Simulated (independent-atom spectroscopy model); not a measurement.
Photoelectron survey of BaP₂Ir₂

Material: BaP₂Ir₂, density 9.903 g/cm³ (from a cell in the Crystallography Open Database). Peak areas are calculated for a homogeneous solid (computed cross sections, dipole angular factors, TPP-2M paths, tabulated binding energies of the elements, no chemical shifts). The TPP-2M gap parameter is set to 0, which shortens the paths if the solid is an insulator. The tabulated P 2p energy lies about 5 eV above that of elemental phosphorus, near the values of phosphates. At this photon energy non-dipole terms are ignored and TPP-2M is extrapolated. Listed are full shells bound by more than 14 eV, with kinetic energy above 150 eV and area above 1 % of the strongest (a doublet is listed only if both partners pass the cuts on binding and kinetic energy, and then whole if its stronger partner passes 1 %); Auger lines and the 2s levels of N, O and F are left out, and shallow levels are bands in real solids.

Conditions: photon energy 9251.7 eV, 54.7° between source and analyser.

```
binding energy (eV)  assignment  relative intensity
               48.0    Ir 5p3/2                 4.8
               60.8    Ir 4f7/2                 1.5
               63.0    Ir 5p1/2                 3.0
               63.8    Ir 4f5/2                 1.2
               89.9    Ba 4d5/2                 1.1
               92.6    Ba 4d3/2                0.83
               95.2       Ir 5s                 3.2
              178.6    Ba 4p3/2                 4.1
              189.3        P 2s                 2.0
              192.0    Ba 4p1/2                 2.4
              253.5       Ba 4s                 3.2
              296.3    Ir 4d5/2                17.3
              311.9    Ir 4d3/2                13.3
              495.8    Ir 4p3/2                28.5
              577.8    Ir 4p1/2                16.9
              691.1       Ir 4s                15.1
              780.5    Ba 3d5/2                 5.7
              795.7    Ba 3d3/2                 4.2
             1063.0    Ba 3p3/2                18.2
             1137.0    Ba 3p1/2                10.6
             1293.0       Ba 3s                12.4
             2040.0    Ir 3d5/2                72.2
             2116.0    Ir 3d3/2                54.6
             2145.5        P 1s                25.0
             2551.0    Ir 3p3/2               100.0
             2909.0    Ir 3p1/2                55.3
             3174.0       Ir 3s                42.2
             5247.0    Ba 2p3/2                63.4
             5624.0    Ba 2p1/2                34.8
             5989.0       Ba 2s                27.3
```

Question: How do the shares of the listed intensity compare with the atomic fractions?

Answer: Ir: 66.6 % of the intensity, 40.0 % of the atoms; Ba: 29.2 % of the intensity, 20.0 % of the atoms; P: 4.2 % of the intensity, 40.0 % of the atoms. Subshell cross sections and mean free paths differ from peak to peak.
